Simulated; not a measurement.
The system is NbRu.

```
CELL_PARAMETERS angstrom
2.32893 -1.63712 0.00000
2.32893 1.63712 0.00000
-0.01449 0.00000 4.23709
ATOMIC_POSITIONS crystal
Ru 0.50000 0.50000 0.50000
Nb 0.00000 0.00000 0.00000
```

The cell comes from a database or a generator and needn't be the stable form of this composition.

```yaml
Program: an electronic-structure code
Task: relaxation of cell and atoms
Functional: PBEsol
Potentials_or_basis: built-in PAW
Cutoff: "420 eV (not typed: the program's choice for these potentials)"
k_mesh: 10 × 10 × 6
Occupations: fermi-dirac, width 0.05 eV
Spin: no spin polarisation
```

At the start: volume 16.15 Å³/atom.

Problem. Where does the relaxation end?

Solution. It ends after 6 steps and the volume is 15.42 Å³/atom (-4.5 %); space group Cmmm (No. 65, to 0.05 Å).

The path:
| step | energy change (eV) | largest force (eV/Å) | volume (Å³) |
| --- | --- | --- | --- |
| 1 | 0.0000 | 0.0000 | 32.31 |
| 2 | -0.0483 | 0.0000 | 31.01 |
| 3 | -0.0489 | 0.0000 | 30.84 |
| 4 | -0.0489 | 0.0000 | 30.85 |
| 5 | -0.0489 | 0.0000 | 30.85 |
| 6 | -0.0486 | 0.0000 | 30.85 |

Final structure:
```cif
data_structure
_symmetry_space_group_name_H-M 'P 1'
_symmetry_Int_Tables_number 1
_cell_length_a 2.7934
_cell_length_b 2.7934
_cell_length_c 4.1917
_cell_angle_alpha 90.000
_cell_angle_beta 90.000
_cell_angle_gamma 70.591
_cell_volume 30.85
loop_
_atom_site_label
_atom_site_type_symbol
_atom_site_fract_x
_atom_site_fract_y
_atom_site_fract_z
_atom_site_occupancy
Ru1 Ru 0.50000 0.50000 0.50000 1
Nb1 Nb 0.00000 0.00000 0.00000 1
```

Caveat: the plane-wave basis is chosen anew once the cell has moved, so the energies of steps on either side of that aren't comparable; the PAW data sets come from PBE, with cores solved anew for the run's functional, which leaves a small shift of forces and pressure.

The PBEsol cell relaxation behind this (2 atoms in its input) took 43 s on 2 threads of Intel Xeon at 2.5 GHz (Skylake/Cascade Lake), with a peak memory of 0.43 GiB. The command was `dft run input.yaml --threads 2 --pin off --max-ram 5632MiB --backend cpu --events-out ev --progress --plain --runs-dir out`. The host was shared with other jobs. The program was a development build.
